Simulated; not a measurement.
The system is HfS2.

```
Hf S
1.0
     3.63966    0.00000    0.00000
    -1.81983    3.15204    0.00000
     0.00000    0.00000    6.05556
Hf S
1 2
Direct
  0.00000 0.00000 0.00000
  0.33333 0.66667 0.23605
  0.66667 0.33333 0.76395
```

The cell is a database's computed one.

Base run:

- Program: an electronic-structure code
- Functional: PBE
- Potentials or basis: built-in PAW
- Cutoff: 420 eV (not typed: the program's choice for these potentials)
- k mesh: 8 × 8 × 5
- Occupations: fermi-dirac, width 0.05 eV
- Spin: no spin polarisation

Its results: band gap on the k mesh 1.20 eV, indirect (least direct gap 1.92 eV); pressure 1.9 GPa; largest force 0.216 eV/Å.

Task: The run is repeated on the same cell with these changes: functional from PBE to RPBE. What comes out?

Result: Band gap on the k mesh 1.27 eV, indirect (least direct gap 1.99 eV); pressure 4.2 GPa; largest force 0.325 eV/Å.

RPBE binds less tightly than PBE, so the same cell stands under more pressure.

Caveats: spin-orbit coupling is left out, which moves the levels of the heavy elements; this functional lacks dispersion, which binds the layers, so the pressure and a relaxed spacing across them are unreliable; odd divisions of the mesh miss points on the zone boundary, where band edges often lie, so the gap on the mesh can be too wide (some runs); the PAW data sets come from PBE, with cores solved anew for the run's functional, which leaves a small shift of forces and pressure (some runs).

Wall time of the runs with 3 atoms in the input: PBE single point, 3.2 s on one thread of Intel Xeon at 2.3 GHz; RPBE band structure, 4 s on 2 threads of Arm Neoverse V2. Launch command of the longer: `dft run input.yaml --threads 2 --pin off --max-ram 5632MiB --backend cpu --events-out ev --progress --plain --runs-dir out`. The times give a sense of scale, and aren't a controlled comparison. The hosts were shared, and the program was a development build.
